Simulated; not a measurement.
# As₂O₃: gradients before and after relaxing the atoms

Start: an entry of the Crystallography Open Database (COD).

Space group Fd-3m:1 (No. 227); a = 11.0734 Å.

| site | Wyckoff | site symmetry | x | y | z |
| --- | --- | --- | --- | --- | --- |
| As | 32e | .3m | 0.3972 | 0.3972 | 0.8972 |
| O | 48f | 2.mm | 0.5774 | 0.7500 | 0.2500 |

One atom of each set is listed; the run and its k-mesh use a cell of 20 atoms with edges of 7.83, 7.83, 7.83 Å.

Level of theory: DFT, PBE, plane waves and PAW, scalar-relativistic, 420 eV cutoff, Γ-centred 3×3×3 k-points, Fermi–Dirac smearing 0.02 eV.

The largest force at the start is 1.0 eV/Å. Relaxing the ions at fixed cell moves them by 0.057 Å at most (atom 11, O) and 0.048 Å rms.

| site | moved (Å) | first shell before | first shell after | V_zz before (10²¹ V/m²) | η before |
| --- | --- | --- | --- | --- | --- |
| As | 0.031 | 3 O at 1.79 Å | 3 O at 1.83 Å | -28.1 | 0.00 |
| O | 0.057 | 2 As at 1.79 Å, angle 129° | 2 As at 1.83 Å, angle 127° | 11.91 | 0.65 |

Problem. What are V_zz and η after the relaxation?

Solution. 

```csv
site,V_zz after,η after,change of V_zz
As,-25.8,0.00,+2.28
O,11.64,0.82,-0.27
```

The largest change of V_zz is on As, from -28.1 to -25.8. In per cent, |V_zz| changes by -8 on As, -2 on O (all sites that start above 0.5). Where |V_zz| stays above 0.1, η moves most on O, from 0.65 to 0.82.

Of two timed runs behind this (inputs of 20 atoms), the shorter needed 15 s of wall time and the longer 45 s, on one thread of Intel Xeon Platinum 8375C (Ice Lake). Launch command: `dft run input.yaml --threads 1 --pin off --max-ram 2560MiB --backend cpu --events-out ev --progress --plain --runs-dir out`. The hosts were shared, and the program was a development build.
